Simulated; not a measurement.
# MoRh3: the cost of one run

All numbers below are computed with an electronic-structure code (DFT, r2SCAN, no spin polarisation, plane waves, PAW).

**1. The system as given**

The structure is hexagonal, space group P6_3/mmc (No. 194). The conventional cell has a = 5.503 Å, b = 5.503 Å, c = 4.388 Å, α = 90.00°, β = 90.00°, γ = 120.00°. Around Mo (site symmetry -6m2) lie 12 Rh at 2.71 to 2.75 Å. Rh (site symmetry mm2) has 4 Mo at 2.71 to 2.75 Å and 8 Rh at 2.71 to 2.76 Å as nearest neighbours.

Structure file:

```
Mo Rh
1.0
     2.75156    4.76584    0.00000
    -2.75156    4.76584    0.00000
     0.00000    0.00000    4.38757
Mo Rh
2 6
Direct
  0.33330 0.33340 0.25000
  0.66660 0.66670 0.75000
  0.83300 0.83300 0.25000
  0.16700 0.66600 0.75000
  0.33400 0.83300 0.25000
  0.16700 0.16700 0.75000
  0.83300 0.33400 0.25000
  0.66600 0.16700 0.75000
```

The first density is read from a saved solution for the starting cell.

**2. The walk to rest**

input.yaml reads:

```yaml
crystal:
  lattice:
    - [2.751561, 4.765839, 0.0]
    - [-2.751561, 4.765839, 0.0]
    - [0.0, 0.0, 4.38757]
  atoms:
    - { symbol: Mo, position: [0.3333, 0.3334, 0.25] }
    - { symbol: Mo, position: [0.6666, 0.6667, 0.75] }
    - { symbol: Rh, position: [0.833, 0.833, 0.25] }
    - { symbol: Rh, position: [0.167, 0.666, 0.75] }
    - { symbol: Rh, position: [0.334, 0.833, 0.25] }
    - { symbol: Rh, position: [0.167, 0.167, 0.75] }
    - { symbol: Rh, position: [0.833, 0.334, 0.25] }
    - { symbol: Rh, position: [0.666, 0.167, 0.75] }
  symmetry: { tolerance: 0.0003 }
kpoints:
  mp_grid: { grid: [7, 7, 8], shift: [0, 0, 0] }
magnetization:
  spin_polarized: false
scf:
  occupations: { method: gaussian, width: 0.1232 }
  lower_state_search: "off"
hamiltonian:
  pseudopotentials: { kind: paw }
  xc: r2scan
basis:
  ecutwfc: 500
  fft_grid_basis: typed
relax:
  max_steps: 80
  cell: { p_target: 0.0 }
output:
  forces: true
  stress: true
  eigenvalues: true
  bader: true
  populations: true
  elf: true
  write_potential: true
  volumetric_format: npy
  dos:
    e_range: [-12, 8]
    de: 0.05
    projected: { site_lists: { Mo: [Mo], Rh: [Rh] } }
  write_density: true
checkpoint:
  read: saved_state
```

Command:

```bash
$ dft run input.yaml --threads 2 --pin off --max-ram 3584MiB --backend cpu --events-out ev --progress --plain --runs-dir out
```

What time and memory should one allow on 2 threads of Arm Neoverse V2, shared host?

About 2.5 min, with a peak of 0.89 GiB.
